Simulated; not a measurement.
Below is a relaxed structure of GeF4. The cell was found from a structure generator's guess, not taken from experiment.

Theory: DFT PBE, scalar-relativistic, plane waves, PAW. Cutoff 420 eV, Γ-centred mesh, Gaussian smearing, no spin polarisation.

```
CELL_PARAMETERS angstrom
3.81009 0.00000 0.00000
0.00000 3.81009 0.00000
0.00000 0.00000 3.81009
ATOMIC_POSITIONS crystal
Ge 0.50000 0.50000 0.50000
F 0.00000 0.50000 0.50000
F 0.50000 0.00000 0.50000
F 0.50000 0.50000 0.00000
F 0.00000 0.00000 0.00000
```

Energies over the elements count from the elements' standard structures at the same level (F₂ as a molecule), with no fitted energy shifts.

Q: Find its symmetry and describe it.

A: Pm-3m (No. 221). Conventional cell: a = 3.810 Å. Around Ge lie 6 F at 1.91 Å; F on a site of symmetry 4/mmm is surrounded by 2 Ge at 1.91 Å and 12 F at 2.69 Å; around F on a site of symmetry m-3m lie 12 F at 2.69 Å (long contacts).

Q: How far does it lie from the elements in energy?

A: −1.61 eV/atom.

Q: Is it a metal?

A: Yes, bands cross the Fermi level on the 10×10×10 mesh.

The last run used a 10×10×10 mesh for its 5-atom cell and Gaussian smearing of 0.10 eV. The cell is a metal run without spin; a magnetic state may lie lower. Symmetry constrained the relaxation, so the result can be a saddle point. Another cell of GeF4 relaxed alike, in I-43m (a cell as deposited in COD), lies 0.73 eV/atom lower, so this cell isn't the stable form at this level.

Wall times with 5 atoms in the input, where recorded: PBE single point, 6.2 s; PBE cell relaxation (3 runs), 8 s to 3.8 min each. They ran on one thread of Arm Neoverse V2. Launch command: `dft run input.yaml --threads 1 --pin off --max-ram 2560MiB --backend cpu --events-out ev --progress --plain --runs-dir out`. The times give a sense of scale, and aren't a controlled comparison. The hosts were shared, so the times are rough. The program was a development build.
